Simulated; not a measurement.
# HgSe: equation of state with PBE

Crystal: HgSe.

```
CELL_PARAMETERS angstrom
0.00000 3.03900 3.03900
3.03900 0.00000 3.03900
3.03900 3.03900 0.00000
ATOMIC_POSITIONS crystal
Hg 0.00000 0.00000 0.00000
Se 0.75000 0.75000 0.75000
```

| Property | Result |
| --- | --- |
| Program | unnamed code |
| Task | equation of state |
| Functional | PBE |
| Potentials or basis | all-electron LAPW, scalar-relativistic |
| Basis error allowed | 0.0005 eV/atom |
| k mesh | 8 × 8 × 8 |
| Occupations | fermi-dirac, width 0.05 eV |
| Spin | no spin polarisation |

The equilibrium volume is 30.66 Å³/atom (rough: see the caveat). The bulk modulus is 43 GPa (rough).

Energy against volume, from the lowest point:
| volume (Å³/atom) | energy (meV/atom) |
| --- | --- |
| 26.383 | 103.86 |
| 26.944 | 74.12 |
| 27.505 | 50.10 |
| 28.067 | 31.18 |
| 28.628 | 16.84 |
| 29.189 | 6.59 |
| 29.751 | 0.00 |

All runs of the series together: 3.6 min on 1 thread of Intel(R) Xeon(R) Platinum 8259CL CPU @ 2.50GHz (Skylake/Cascade Lake), on a shared host.

Caveat: the minimum lies near or beyond the end of the volumes run. The run has no spin-orbit coupling, so splittings on Hg are missing.
